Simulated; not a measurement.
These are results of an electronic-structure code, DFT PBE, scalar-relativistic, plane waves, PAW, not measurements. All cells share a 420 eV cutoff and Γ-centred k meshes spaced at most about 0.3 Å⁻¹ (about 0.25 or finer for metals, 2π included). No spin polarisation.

All energies are static (0 K, no zero-point motion).

Compare these two cells of HfSi, each relaxed at this level.

A.

```yaml
crystal:
  lattice:
    - [3.12559, 0.00000, 0.00000]
    - [-1.56279, 2.70684, 0.00000]
    - [0.00000, 0.00000, 4.30085]
  atoms:
    - { symbol: Hf, position: [0.66667, 0.33333, 0.50000] }
    - { symbol: Si, position: [0.00000, 0.00000, 0.00000] }
```

B.

```yaml
crystal:
  lattice:
    - [0.00000, 2.67751, 2.67751]
    - [2.67751, 0.00000, 2.67751]
    - [2.67751, 2.67751, 0.00000]
  atoms:
    - { symbol: Hf, position: [0.50000, 0.50000, 0.50000] }
    - { symbol: Si, position: [0.00000, 0.00000, 0.00000] }
```

Question: Which would you expect to be lower, and how large is the difference?

Answer: B is lower, by 204 meV/atom. A has Hf and Si ordered on hcp sites, space group P-6m2 (No. 187), 18.2 Å³/atom and no gap on its mesh; B has the rock salt type, space group Fm-3m (No. 225), 19.2 Å³/atom and no gap. The lower one is the more open, so pressure narrows the difference. In A, Hf is surrounded by 6 Si at 2.81 Å and 6 Hf at 3.13 Å; Si is surrounded by 6 Hf at 2.81 Å and 6 Si at 3.13 Å. In B, Hf has 6 Si at 2.68 Å; Si is surrounded by 6 Hf at 2.68 Å. Both come from invented guesses. The lowest form computed isn't among them: it has the FeB type, space group Pnma (No. 62), 17.2 Å³/atom, is reached from a cell as deposited in COD and lies 251 meV/atom below the best shown.

Spin–orbit coupling, which can matter for Hf, is left out. Cells relaxed within their symmetry can be saddle points. Some candidate types were left out of the draw beforehand, so a known form may be missing.
